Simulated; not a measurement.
A vibration from a frozen displacement in TaRu

All numbers below come from DFT PBEsol, scalar-relativistic, plane waves, PAW. The runs took a 420 eV cutoff, a Γ-centred 16×16×16 mesh and Gaussian smearing (0.15 eV). Spin–orbit coupling is left out, which matters for the heavy elements here. No spin polarisation. Energies are free energies at this smearing, counted from the undisturbed cell; pressure is positive in compression.

Zero of the scan (as given, not relaxed at this level; it stands at -11.0 GPa, and it needn't be the usual structure):

```
CELL_PARAMETERS angstrom
3.18700 0.00000 0.00000
0.00000 3.18700 0.00000
0.00000 0.00000 3.18700
ATOMIC_POSITIONS crystal
Ta 0.50000 0.50000 0.50000
Ru 0.00000 0.00000 0.00000
```

Every Ta atom is moved by x along the Cartesian unit vector (0.707, 0.707, 0.000); the cell and all other atoms stay fixed. The cell's volume is 32.37 Å³; the moved atoms weigh 180.948 u together and the others 101.070 u. Some rows repeat others by symmetry and weren't run.

```
  x (Å)  ΔE (meV/cell) total force on the moved atoms along the move (eV/Å) pressure (GPa)
-0.1000          18.00                                                0.3707        -10.3098
-0.0875          13.69                                                0.3196        -10.4684
-0.0750          10.00                                                0.2707        -10.6053
-0.0625           6.91                                                0.2233        -10.7208
-0.0500           4.41                                                0.1772        -10.8151
-0.0375           2.47                                                0.1321        -10.8882
-0.0250           1.10                                                0.0877        -10.9403
-0.0125           0.27                                                0.0437        -10.9716
 0.0000           0.00                                                0.0000        -10.9821
 0.0125           0.27                                               -0.0437        -10.9716
 0.0250           1.10                                               -0.0877        -10.9403
 0.0375           2.47                                               -0.1321        -10.8882
 0.0500           4.41                                               -0.1772        -10.8151
 0.0625           6.91                                               -0.2233        -10.7208
 0.0750          10.00                                               -0.2707        -10.6053
 0.0875          13.69                                               -0.3196        -10.4684
 0.1000          18.00                                               -0.3707        -10.3098
```

Problem. What frequency belongs to this motion?

Solution. The force constant is k = −dF/dx = 3.496 eV/Å², from the parabola through x = -0.0125, 0 and 0.0125. In every cell the moved atoms swing against the rest, so the mass is μ = m₁m₂/(m₁ + m₂) = 64.848 u, and ν̃ = 521.5 cm⁻¹ × √(|k|/μ) = 121 cm⁻¹, at this cell's pressure of -11.0 GPa. To first order in x, and within 1 %, the force on every atom lies along the move and, within each of the two groups, in proportion to the atom's mass, so this is itself a mode at the zone centre of this cell.

Problem. How far does the harmonic law reach?

Solution. At x = -0.100 Å, kx²/2 = 17.48 meV against the computed 18.00 meV (+3.0 %): the well is still close to harmonic there.

In a metal these slopes depend on the k mesh and the smearing.

Run times: 9 of the runs behind this (PBEsol single point; inputs of 2 atoms) needed 6.8 to 52 s of wall time each (median 44 s), on one thread of Arm Neoverse V1. Launch command: `dft run input.yaml --threads 1 --pin off --max-ram 2560MiB --backend cpu --events-out ev --progress --plain --runs-dir out`. The hosts were shared, and the program was a development build.
